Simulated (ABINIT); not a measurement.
Crystal: YbS.

```
CELL_PARAMETERS angstrom
0.00000 2.83850 2.83850
2.83850 0.00000 2.83850
2.83850 2.83850 0.00000
ATOMIC_POSITIONS crystal
Yb 0.50000 0.50000 0.50000
S 0.00000 0.00000 0.00000
```

| Item | Value |
| --- | --- |
| Program | ABINIT 10.8.3 (patched build) |
| Task | relaxation of cell and atoms |
| Functional | LDA |
| Potentials or basis | JTH PAW LDA v2.0 |
| Cutoff | 544 eV |
| k mesh | 6 × 6 × 6 |
| Occupations | fermi-dirac, width 0.05 eV |
| Spin | collinear spin, ferromagnetic start |
| Starting moments | [1.0, 0.0] μB |
| Hubbard terms | Yb f U = 7 eV |

At the start: pressure -3.5 GPa; volume 22.87 Å³/atom.

Task: How do energy, volume and symmetry change on relaxing?

Result: Over 5 steps the energy falls by 15.1 meV/atom and the volume is 21.56 Å³/atom (-5.7 %); space group Fm-3m (No. 225, to 0.05 Å); moment 0.00 μB per cell.

Step by step:
| step | energy change (eV) | largest force (eV/Å) | pressure (GPa) | volume (Å³) |
| --- | --- | --- | --- | --- |
| 1 | 0.0000 | 0.0000 | -3.53 | 45.74 |
| 2 | -0.0099 | 0.0000 | -2.94 | 45.25 |
| 3 | -0.0301 | 0.0000 | 0.19 | 43.00 |
| 4 | -0.0301 | 0.0000 | -0.01 | 43.13 |
| 5 | -0.0301 | 0.0000 | 0.00 | 43.12 |

Final structure:
```xyz
2
Lattice="0.0000 2.7833 2.7833 2.7833 0.0000 2.7833 2.7833 2.7833 0.0000" Properties=species:S:1:pos:R:3 pbc="T T T"
Yb    2.7833    2.7833    2.7833
S     0.0000    0.0000    0.0000
```

Run time: the LDA+U cell relaxation behind this (2 atoms in its input) took 8.9 min of wall time on one thread of Arm Neoverse V1. Launch command: `abinit run.abi > log 2>&1`. The host was shared with other jobs.
